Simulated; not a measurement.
**K2CaC2O6, one structure, two calculations**

Cell: an entry of the Crystallography Open Database (COD), ions relaxed with PBE at fixed cell.

```cif
data_K2CaC2O6
_symmetry_space_group_name_H-M 'R-3m:H'
_symmetry_Int_Tables_number 166
_cell_length_a 5.3870
_cell_length_b 5.3870
_cell_length_c 18.1600
_cell_angle_alpha 90.000
_cell_angle_beta 90.000
_cell_angle_gamma 120.000
loop_
_atom_site_label
_atom_site_type_symbol
_atom_site_symmetry_multiplicity
_atom_site_Wyckoff_symbol
_atom_site_fract_x
_atom_site_fract_y
_atom_site_fract_z
K K 6 c 0.0000 0.0000 0.2093
Ca Ca 3 a 0.0000 0.0000 0.0000
C C 6 c 0.0000 0.0000 0.5879
O O 18 h 0.1389 0.8611 0.5874
```

One atom of each set is listed; the run and its k-mesh use a cell of 11 atoms with edges of 6.81, 6.81, 6.81 Å.

First run. All values are calculated (DFT, PBE, plane waves and PAW, scalar-relativistic, 420 eV cutoff, Γ-centred 5×5×5 k-points, Fermi–Dirac smearing 0.02 eV), not measured.

```tsv
site	V_zz (10²¹ V/m²)	η
K	2.18	0.00
Ca	-0.11	0.00
C	2.59	0.00
O	12.04	0.98
```

Second run. The same atoms and settings, except that the functional is r2SCAN and the cutoff is 500 eV.

(1) Given the first result, estimate the second.

## Answers

(1) 

| site | V_zz | η | change of V_zz |
| --- | --- | --- | --- |
| K | 2.28 | 0.00 | +0.10 |
| Ca | -0.11 | 0.00 | 0.00 |
| C | 3.10 | 0.00 | +0.51 |
| O | 12.48 | 0.98 | +0.44 |

The largest change of V_zz is on C, from 2.59 to 3.10. In per cent, |V_zz| changes by +5 on K, +19 on C, +4 on O (all sites that start above 0.5).

For the second run: The largest force is 0.5 eV/Å, so the atoms aren't at the calculated equilibrium and relaxing them would move these values.

Cost: of two timed runs behind this (inputs of 11 atoms), the shorter took 34 s of wall time and the longer 52 s, on one thread of Arm Neoverse V1. Launch command: `dft run input.yaml --threads 1 --pin off --max-ram 2560MiB --backend cpu --events-out ev --progress --plain --runs-dir out`. The hosts were shared, and the program was a development build.
